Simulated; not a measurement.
# P2W (Cmc2_1): relaxation of cell and atoms with PBEsol

Aim: the relaxation of cell and atoms of P2W with PBEsol.

All numbers are computed with an electronic-structure code; they aren't measurements. Logs are shortened: lines on timing, memory, paths and dates and some standing lists are left out, and cuts for length are marked.

## 1. Starting point

The structure is orthorhombic, space group Cmc2_1 (No. 36). The conventional cell has a = 3.165 Å, b = 11.160 Å, c = 4.973 Å, α = 90.00°, β = 90.00°, γ = 90.00°. W (site symmetry m) is surrounded by 7 P at 2.48 to 2.49 Å. P (site symmetry m) has 1 P at 2.15 Å as nearest neighbours. P (site symmetry m) has 1 P at 2.15 Å as nearest neighbours.

## 2. Relaxation of cell and atoms, PBEsol

input.yaml

```yaml
crystal:
  lattice:
    - [1.58245, -5.57995, 0.0]
    - [1.58245, 5.57995, 0.0]
    - [0.0, 0.0, 4.9732]
  atoms:
    - { symbol: W, position: [0.09314, 0.90686, 0.5] }
    - { symbol: W, position: [0.90686, 0.09314, 0.0] }
    - { symbol: P, position: [0.298, 0.702, 0.3003] }
    - { symbol: P, position: [0.702, 0.298, 0.8003] }
    - { symbol: P, position: [0.4299, 0.5701, 0.6167] }
    - { symbol: P, position: [0.5701, 0.4299, 0.1167] }
hamiltonian:
  xc: pbesol
  pseudopotentials: { kind: paw }
kpoints:
  mp_grid: { grid: [9, 9, 6] }
scf:
  occupations: { method: fermi_dirac, width: 0.05 }
output:
  forces: true
  stress: true
  eigenvalues: true
relax:
  f_tol: 0.01
  max_steps: 40
  cell: { stress_tol: 0.05 }
```

Potentials or basis: built-in PAW.

Run with:

```sh
$ dft run input.yaml --threads 2 --pin off --max-ram 5632MiB --backend cpu --events-out ev --progress --plain --runs-dir out
```

The program printed:

```text
Warning: RAYON_NUM_THREADS=2 ignored (pool sized by the plan → 2); use --threads N
Engine: dft, aarch64-unknown-linux-gnu
Pseudopotentials: kind: paw
Pseudopotential: W, paw, valence charge 14, recommended cutoff 420 eV (normal), W.paw
Pseudopotential: P, paw, valence charge 5, recommended cutoff 420 eV (normal), P.paw
Functional definition: PBEsol
  exchange = pbesol_x
  correlation = pbesol_c
Crystal: 6 atoms, lattice volume = 87.827 Å³
Basis set: ecut = 420 eV, 1735 PW (Γ), exchange–correlation on 80×80×72 points (8 copies of the dense FFT grid, shifted against one another)
Bands: 30, of which v1, the nominal top of the filled ones, is band 24 counted from 1 (23 counted from 0)
Symmetry: 4 space group operations
Space group: Cmc21 (ITA 36), of the structure as read, at distance tolerance 4.4e-5 Å
k-points: 100 of 486 (time reversal used)
Non-local potential: W, projectors of the file, l = 0: 3, l = 1: 2, l = 2: 2, l = 3: 1
Non-local potential: P, projectors of the file, l = 0: 2, l = 1: 2, l = 2: 2
PAW form: soft (Blöchl's): semilocal exchange-correlation on the pseudo side does not see the compensation charge
PAW frozen core: W, regenerated for the run's functional, and the local potential with it (the file was generated under x = pbe(κ = 0.804, μ = 0.2195149727645171), c = pbe(β = 0.06672455060314922))
PAW frozen core: P, regenerated for the run's functional, and the local potential with it (the file was generated under x = pbe(κ = 0.804, μ = 0.2195149727645171), c = pbe(β = 0.06672455060314922))
PAW one-centre angular grid: W, 590 points (default); XC on 64 Gauss nodes
PAW one-centre angular grid: P, 110 points (default); XC on 64 Gauss nodes
Initial density: superposition of atomic densities (neutral atoms: chi_scale 0, normalization atom), corrected by the library's trained network
Initial wavefunctions: pseudopotential atomic-orbital guess
Functional: x = pbesol(κ = 0.804, μ = 0.12345679012345678), c = pbesol(β = 0.046)
SCF iter   1: F=—  HF=-23476.230486 eV  |F-HF|=—  |Δ(HF+E_count)|=         —  Δρ=8.54e-3  dr2=7.95e-2  ethr=1.77e-3  ⟨swp⟩=6.5  Hψ=14930  notcnv=0
preconditioner: auto → Kerker (q_TF=auto, 2.467 Å⁻¹)  [metal: Δε(μ)=0.026 eV  Ē_g=7.970 eV  σ=0.050 eV  W_gap=0.13  n_scr=22 (ndim 8)  ℏωp=22.4 eV  f_vac=0.000  D(μ)=1.01/eV (n_scr^D=4)]
SCF iter   2: F=—  HF=-23476.217440 eV  |F-HF|=—  |Δ(HF+E_count)|=   1.30e-2  Δρ=3.81e-3  dr2=9.38e-3  ethr=1.66e-4  ⟨swp⟩=2.1  Hψ=4463  notcnv=0  defer=63
SCF iter   3: F=—  HF=-23476.216285 eV  |F-HF|=—  |Δ(HF+E_count)|=   1.15e-3  Δρ=1.36e-3  dr2=1.25e-3  ethr=1.95e-5  ⟨swp⟩=2.6  Hψ=4563  notcnv=0  defer=63
SCF iter   4: F=—  HF=-23476.216064 eV  |F-HF|=—  |Δ(HF+E_count)|=   2.21e-4  Δρ=1.65e-4  dr2=2.65e-5  ethr=2.60e-6  ⟨swp⟩=2.1  Hψ=4244  notcnv=0  defer=63
SCF iter   5: F=—  HF=-23476.216061 eV  |F-HF|=—  |Δ(HF+E_count)|=   2.70e-6  Δρ=3.60e-5  dr2=1.47e-6  ethr=5.52e-8  ⟨swp⟩=2.1  Hψ=4491  notcnv=0  defer=63
SCF iter   6: F=-23476.216061 eV  HF=-23476.216061 eV  |F-HF|=2.17e-8  |Δ(HF+E_count)|=   1.38e-7  Δρ=7.29e-6  dr2=6.25e-8  ethr=2.08e-10  ⟨swp⟩=8.2  Hψ=14748  notcnv=0
SCF 1 converged in 6 iterations: F = -23476.216061 eV  dr2 = 6.25e-8
relax step   1: F+E_penalty+E_count = -23476.21606092 eV  Δ(F+E_penalty+E_count) = +0.000e0 eV  max|allowed force component| = 1.454e-1 eV/Å  Δτ_max = 0.0000 Å  P = -2.099 GPa  Ω = 87.827 Å³  (6 SCF iters, dr2 threshold 1.00e-7 eV, accepted)
Crystal: 6 atoms, lattice volume = 86.186 Å³
Basis set: ecut = 420 eV, 1699 PW (Γ), exchange–correlation on 80×80×72 points (8 copies of the dense FFT grid, shifted against one another)
Initial density: handed on by an earlier stage of this run
Initial wavefunctions: those handed on with the density
iter 1 solved again at ethr=1.37e-5 eV; its pass at ethr=3.10e-3 eV (dr2=6.56e-3 eV) is discarded
SCF iter   1: F=—  HF=-23476.222917 eV  |F-HF|=—  |Δ(HF+E_count)|=         —  Δρ=2.32e-3  dr2=6.60e-3  ethr=1.37e-5  ⟨swp⟩=1.2  Hψ=15706  notcnv=0
preconditioner: auto → Kerker (q_TF=auto, 2.475 Å⁻¹)  [metal: Δε(μ)=0.061 eV  Ē_g=8.106 eV  σ=0.050 eV  W_gap=0.29  n_scr=22 (ndim 8)  ℏωp=22.6 eV  f_vac=0.000  D(μ)=1.02/eV (n_scr^D=4)]
SCF iter   2: F=—  HF=-23476.221778 eV  |F-HF|=—  |Δ(HF+E_count)|=   1.14e-3  Δρ=1.23e-3  dr2=1.41e-3  ethr=1.37e-5  ⟨swp⟩=1.9  Hψ=3698  notcnv=0
SCF iter   3: F=—  HF=-23476.221416 eV  |F-HF|=—  |Δ(HF+E_count)|=   3.62e-4  Δρ=3.40e-4  dr2=1.47e-4  ethr=2.94e-6  ⟨swp⟩=2.1  Hψ=4581  notcnv=0
SCF iter   4: F=—  HF=-23476.221384 eV  |F-HF|=—  |Δ(HF+E_count)|=   3.21e-5  Δρ=7.12e-5  dr2=5.17e-6  ethr=3.06e-7  ⟨swp⟩=2.2  Hψ=4169  notcnv=0
SCF iter   5: F=-23476.221383 eV  HF=-23476.221383 eV  |F-HF|=1.33e-7  |Δ(HF+E_count)|=   4.67e-7  Δρ=1.20e-5  dr2=2.39e-7  ethr=1.25e-9  ⟨swp⟩=7.1  Hψ=13802  notcnv=0
SCF 2 converged in 5 iterations: F = -23476.221383 eV  dr2 = 2.39e-7
relax step   2: F+E_penalty+E_count = -23476.22138303 eV  Δ(F+E_penalty+E_count) = -5.322e-3 eV  max|allowed force component| = 6.770e-2 eV/Å  Δτ_max = 0.0229 Å  P = +1.329 GPa  Ω = 86.186 Å³  energy of the carried Pulay correction = +5.053e-4 eV  (5 SCF iters, dr2 threshold 6.00e-7 eV, accepted)
Crystal: 6 atoms, lattice volume = 86.830 Å³
Basis set: ecut = 420 eV, 1723 PW (Γ), exchange–correlation on 80×80×72 points (8 copies of the dense FFT grid, shifted against one another)
iter 1 solved again at ethr=2.89e-6 eV; its pass at ethr=3.10e-3 eV (dr2=1.39e-3 eV) is discarded
SCF iter   1: F=—  HF=-23476.225966 eV  |F-HF|=—  |Δ(HF+E_count)|=         —  Δρ=1.16e-3  dr2=1.39e-3  ethr=2.89e-6  ⟨swp⟩=2.1  Hψ=15342  notcnv=0
preconditioner: auto → Kerker (q_TF=auto, 2.472 Å⁻¹)  [metal: Δε(μ)=0.066 eV  Ē_g=8.072 eV  σ=0.050 eV  W_gap=0.31  n_scr=22 (ndim 8)  ℏωp=22.5 eV  f_vac=0.000  D(μ)=1.01/eV (n_scr^D=4)]
SCF iter   2: F=—  HF=-23476.225727 eV  |F-HF|=—  |Δ(HF+E_count)|=   2.39e-4  Δρ=6.38e-4  dr2=3.34e-4  ethr=2.89e-6  ⟨swp⟩=1.2  Hψ=3121  notcnv=0
SCF iter   3: F=—  HF=-23476.225634 eV  |F-HF|=—  |Δ(HF+E_count)|=   9.28e-5  Δρ=1.62e-4  dr2=4.29e-5  ethr=6.97e-7  ⟨swp⟩=2.0  Hψ=4604  notcnv=0
SCF iter   4: F=—  HF=-23476.225625 eV  |F-HF|=—  |Δ(HF+E_count)|=   8.56e-6  Δρ=3.96e-5  dr2=1.64e-6  ethr=8.94e-8  ⟨swp⟩=2.3  Hψ=4109  notcnv=0
[... 13 lines left out ...]
iter 1 solved again at ethr=2.54e-8 eV; its pass at ethr=3.10e-3 eV (dr2=1.22e-5 eV) is discarded
SCF iter   1: F=—  HF=-23476.225725 eV  |F-HF|=—  |Δ(HF+E_count)|=         —  Δρ=1.19e-4  dr2=1.42e-5  ethr=2.54e-8  ⟨swp⟩=2.1  Hψ=14916  notcnv=0
preconditioner: auto → Kerker (q_TF=auto, 2.471 Å⁻¹)  [metal: Δε(μ)=0.064 eV  Ē_g=8.065 eV  σ=0.050 eV  W_gap=0.31  n_scr=22 (ndim 8)  ℏωp=22.5 eV  f_vac=0.000  D(μ)=1.01/eV (n_scr^D=4)]
SCF iter   2: F=—  HF=-23476.225725 eV  |F-HF|=—  |Δ(HF+E_count)|=   4.91e-7  Δρ=6.63e-5  dr2=4.28e-6  ethr=2.54e-8  ⟨swp⟩=2.1  Hψ=4443  notcnv=0
SCF iter   3: F=—  HF=-23476.225723 eV  |F-HF|=—  |Δ(HF+E_count)|=   1.19e-6  Δρ=1.18e-5  dr2=1.86e-7  ethr=8.91e-9  ⟨swp⟩=2.0  Hψ=4241  notcnv=0
SCF iter   4: F=-23476.225723 eV  HF=-23476.225723 eV  |F-HF|=5.41e-9  |Δ(HF+E_count)|=   3.66e-8  Δρ=3.44e-6  dr2=1.34e-8  ethr=4.63e-11  ⟨swp⟩=5.1  Hψ=11694  notcnv=0
SCF 5 converged in 4 iterations: F = -23476.225723 eV  dr2 = 1.34e-8
relax step   5: F+E_penalty+E_count = -23476.22572342 eV  Δ(F+E_penalty+E_count) = -1.240e-5 eV  max|allowed force component| = 8.413e-3 eV/Å  Δτ_max = 0.0012 Å  P = -0.056 GPa  Ω = 86.867 Å³  energy of the carried Pulay correction = +2.945e-4 eV  (4 SCF iters, dr2 threshold 2.22e-8 eV, accepted)
Crystal: 6 atoms, lattice volume = 86.851 Å³
iter 1 solved again at ethr=2.77e-9 eV; its pass at ethr=3.10e-3 eV (dr2=1.33e-6 eV) is discarded
SCF iter   1: F=—  HF=-23476.225739 eV  |F-HF|=—  |Δ(HF+E_count)|=         —  Δρ=5.06e-5  dr2=1.56e-6  ethr=2.77e-9  ⟨swp⟩=3.0  Hψ=15213  notcnv=0
SCF iter   2: F=—  HF=-23476.225741 eV  |F-HF|=—  |Δ(HF+E_count)|=   1.81e-6  Δρ=2.92e-5  dr2=5.16e-7  ethr=2.77e-9  ⟨swp⟩=1.0  Hψ=3000  notcnv=0
SCF iter   3: F=-23476.225741 eV  HF=-23476.225741 eV  |F-HF|=9.28e-9  |Δ(HF+E_count)|=   1.57e-7  Δρ=3.66e-6  dr2=1.53e-8  ethr=4.29e-11  ⟨swp⟩=3.9  Hψ=13191  notcnv=0
SCF 6 converged in 3 iterations: F = -23476.225741 eV  dr2 = 1.53e-8
relax step   6: F+E_penalty+E_count = -23476.22574113 eV  Δ(F+E_penalty+E_count) = -1.771e-5 eV  max|allowed force component| = 1.195e-3 eV/Å  Δτ_max = 0.0006 Å  P = -0.003 GPa  Ω = 86.851 Å³  energy of the carried Pulay correction = +2.995e-4 eV  (3 SCF iters, dr2 threshold 2.06e-8 eV, accepted)
Initial wavefunctions: pseudopotential atomic-orbital guess (no wavefunctions were taken with the density)
iter 1 solved again at ethr=1.14e-7 eV; its pass at ethr=3.10e-3 eV (dr2=5.49e-5 eV) is discarded
SCF iter   1: F=—  HF=-23476.225451 eV  |F-HF|=—  |Δ(HF+E_count)|=         —  Δρ=2.01e-5  dr2=5.45e-8  ethr=1.14e-7  ⟨swp⟩=3.2  Hψ=22694  notcnv=0
SCF iter   2: F=—  HF=-23476.225452 eV  |F-HF|=—  |Δ(HF+E_count)|=   1.13e-6  Δρ=1.03e-5  dr2=1.42e-8  ethr=1.13e-10  ⟨swp⟩=3.0  Hψ=6045  notcnv=0
SCF iter   3: F=—  HF=-23476.225452 eV  |F-HF|=—  |Δ(HF+E_count)|=   7.48e-9  Δρ=9.34e-7  dr2=4.10e-10  ethr=2.96e-11  ⟨swp⟩=2.0  Hψ=5409  notcnv=0
SCF iter   4: F=-23476.225452 eV  HF=-23476.225452 eV  |F-HF|=1.82e-11  |Δ(HF+E_count)|=  7.28e-12  Δρ=2.03e-7  dr2=3.21e-11  ethr=1.00e-12  ⟨swp⟩=6.0  Hψ=11742  notcnv=0
SCF 7 converged in 4 iterations: F = -23476.225452 eV  dr2 = 3.21e-11
relax step   7: F+E_penalty+E_count = -23476.22545226 eV  Δ(F+E_penalty+E_count) = +2.889e-4 eV  max|allowed force component| = 1.198e-3 eV/Å  Δτ_max = 0.0000 Å  P = -0.007 GPa  Ω = 86.851 Å³  stress off target by 1.27e-2 GPa  SCF on the basis re-selected at this cell (its energy is not comparable with the rows above)  (4 SCF iters)
basis re-selected at this cell: Δ(F+E_penalty+E_count) = +2.889e-4 eV, ΔP = -0.004 GPa vs the last step (what re-selecting the basis moved, of the pressure what is left beyond the Pulay correction that the steps carried, after the strain that the cell walked since its last selection, with what the two solves' SCF thresholds leave and, on support functions, any second-order correction that the steps lacked; it is no measure of the basis error at this ecutwfc). This SCF's stress stands 1.27e-2 GPa from its target on what of the cell is left free (relax.cell.stress_tol is 5.00e-2 GPa) and its largest allowed force component is 1.20e-3 eV/Å (relax.f_tol is 1.00e-2 eV/Å): within both
SCF converged after 4 iterations
Free energy (F): -23476.225452 eV
Harris-Foulkes:  -23476.225452 eV  (|F-HF|=1.82e-11)
Internal energy: -23476.217016 eV  (E = F + TS)
E sigma→0 (E₀):  -23476.221234 eV
Entropy (-TS):   -0.008437 eV (-1.406 meV/atom)
Fermi energy:    15.594035 eV
--- Per-component energies (eV) ---
  E_band       = -192.000355
  E_kinetic    = 1199.705402
  E_local      = -2094.811056  (includes V_loc(G=0)·N_el)
  E_nonlocal   = 141.161963
  E_hartree    = 789.346231
  E_xc         = -782.330452
  E_vxc        = -730.437211  (∫ρ·V_xc dr)
  E_paw        = -19089.498749  (= ΣΔE_a)
  E_vpaw       = -286.311803  (= ΣTr[D̂ρ^β])
  E_aug_tail   = -0.000106  (compensation charges beyond the density's cutoff)
  E_ewald      = -3640.418218
  E_core_change = 0.627969  (= ΣΔE_core)
  E_smearing   = -0.008437  (= −TS)
  E_closure    = 0.000000  (closes the sum)
  Σ components = -23476.225452   (vs F -23476.225452, Δ=0.00e0)
--- Forces (eV/Å), atoms counted from 1 ---
  atom   1  W     -0.00000000     0.00004486    -0.00119838
  atom   2  W      0.00000000    -0.00004486    -0.00119838
  atom   3  P      0.00000000     0.00019739     0.00089368
  atom   4  P     -0.00000000    -0.00019739     0.00089368
  atom   5  P      0.00000000     0.00007550     0.00030432
  atom   6  P     -0.00000000    -0.00007550     0.00030432
  max |Σ_I F_I| component: 7.64e-7 eV/Å
--- Stress (GPa, compression-positive) ---
       -0.005077       0.000000      -0.000000
        0.000000      -0.002418       0.000000
       -0.000000       0.000000      -0.012688
  P = ⅓ Tr σ = -0.0067 GPa (-0.067 kbar)
--- Band table (eV; the first three rows and the last of 100) ---
  k-point 0: bands = ["-58.3680", "-58.3611", "-22.7246", "-22.7169", "-22.7057", "-22.6654", "-22.6007", "-22.5853", "0.2021", "3.0351", "5.1551", "5.9114", "8.0306", "8.9595", "10.1083", "10.7396", "11.4264", "12.9462", "12.9962", "13.0489", "13.4282", "14.0453", "14.3330", "14.6893", "15.8809", "16.9325", "16.9341", "17.6023", "18.4621", "19.6985"]
  k-point 1: bands = ["-58.3675", "-58.3616", "-22.7233", "-22.7156", "-22.7069", "-22.6720", "-22.5969", "-22.5846", "0.3736", "2.9352", "5.1944", "5.3949", "8.3472", "9.1528", "9.1757", "11.4800", "11.7763", "12.5704", "12.7871", "13.1144", "13.9832", "14.0981", "14.2945", "15.0143", "16.0266", "16.9412", "17.0556", "17.8922", "18.2996", "19.4543"]
  k-point 2: bands = ["-58.3663", "-58.3628", "-22.7198", "-22.7106", "-22.7104", "-22.6862", "-22.5900", "-22.5837", "0.8691", "2.4374", "5.0349", "5.2494", "7.9342", "8.1596", "10.5217", "11.9083", "12.2572", "12.3011", "12.4019", "13.1447", "14.2673", "14.3538", "14.7785", "15.4541", "16.3266", "16.8046", "17.3191", "17.9263", "18.5560", "19.4326"]
  k-point 99: bands = ["-58.3646", "-58.3646", "-22.7151", "-22.7151", "-22.7050", "-22.7050", "-22.5808", "-22.5808", "2.1911", "2.1911", "3.6681", "3.6681", "9.7163", "9.7163", "11.1484", "11.1484", "12.3996", "12.3996", "12.5172", "12.5172", "13.8137", "13.8137", "14.4524", "14.4524", "16.6080", "16.6080", "18.3759", "18.3759", "18.6815", "18.6815"]
--- Relaxed structure (6 steps of the walk, 6 accepted, 1 SCFs on fresh bases) ---
  F+E_penalty+E_count = -23476.22545226 eV   max|allowed force component| = 1.198e-3 eV/Å   (the final SCF, on the basis selected at the relaxed cell)
  cell:  # Å, volume = 86.8505 Å³
    - [1.5757658571791033, -5.567536754044772, -2.3531308374421994e-18]
    - [1.5757658571791033, 5.567536754044772, -2.3531308374422017e-18]
    - [-7.395235413926226e-18, -1.1851237236643354e-33, 4.949799494943434]
  atoms:
    - { symbol: W, position: [0.0931835307158212, 0.9068164692841787, 0.5004196237189106] }
    - { symbol: W, position: [0.9068164692841787, 0.0931835307158212, 0.0004196237189106161] }
    - { symbol: P, position: [0.29691824743470463, 0.7030817525652953, 0.29926850825867024] }
    - { symbol: P, position: [0.7030817525652953, 0.29691824743470463, 0.7992685082586702] }
    - { symbol: P, position: [0.42984648928283853, 0.5701535107171617, 0.6173118680224191] }
    - { symbol: P, position: [0.5701535107171617, 0.42984648928283853, 0.1173118680224191] }
```

Wall time 1.7 min (2 threads of Arm Neoverse V1, shared host); peak memory 0.51 GiB.

What came out:

```
Free energy                            : -23476.2255 eV
Relaxed volume                         : 14.48 Å³/atom
Relaxed cell                           : a = 5.786 Å, b = 5.786 Å, c = 4.950 Å, α = 90.00°, β = 90.00°, γ = 148.39°
Space group after relaxing (to 0.05 Å) : Cmc2_1 (No. 36)
Energy gained by relaxing              : 1.6 meV/atom
Ionic steps                            : 7
Pressure after relaxing                : 0.0 GPa
Band gap on the k mesh                 : none (metal or under the smearing width)
```

Step by step:
| step | energy change (eV) | largest force (eV/Å) | volume (Å³) |
| --- | --- | --- | --- |
| 1 | 0.0000 | 0.1925 | 87.83 |
| 2 | -0.0053 | 0.0922 | 86.19 |
| 3 | -0.0096 | 0.0333 | 86.83 |
| 4 | -0.0096 | 0.0225 | 86.84 |
| 5 | -0.0097 | 0.0117 | 86.87 |
| 6 | -0.0097 | 0.0012 | 86.85 |
| 7 | -0.0094 | 0.0012 | 86.85 |

Final structure:
```
W P
1.0
     1.57577   -5.56754    0.00000
     1.57577    5.56754    0.00000
     0.00000    0.00000    4.94980
W P
2 4
Direct
  0.09318 0.90682 0.50042
  0.90682 0.09318 0.00042
  0.29692 0.70308 0.29927
  0.70308 0.29692 0.79927
  0.42985 0.57015 0.61731
  0.57015 0.42985 0.11731
```

Levels at points of the mesh, in eV from the Fermi level:
```csv
k point,band 21,band 22,band 23,band 24,band 25,band 26,band 27,band 28
"(0.00, 0.00, 0.00)",-2.17,-1.55,-1.26,-0.90,0.29,1.34,1.34,2.01
"(0.00, 0.00, -0.50)",-1.15,-1.15,-0.20,-0.20,0.98,0.98,1.97,1.97
```

Caveat: the plane-wave basis is chosen anew once the cell has moved, so the energies of steps on either side of that aren't comparable; the PAW data sets come from PBE, with cores solved anew for the run's functional, which leaves a small shift of forces and pressure. The run has no spin-orbit coupling, so splittings on W are missing.
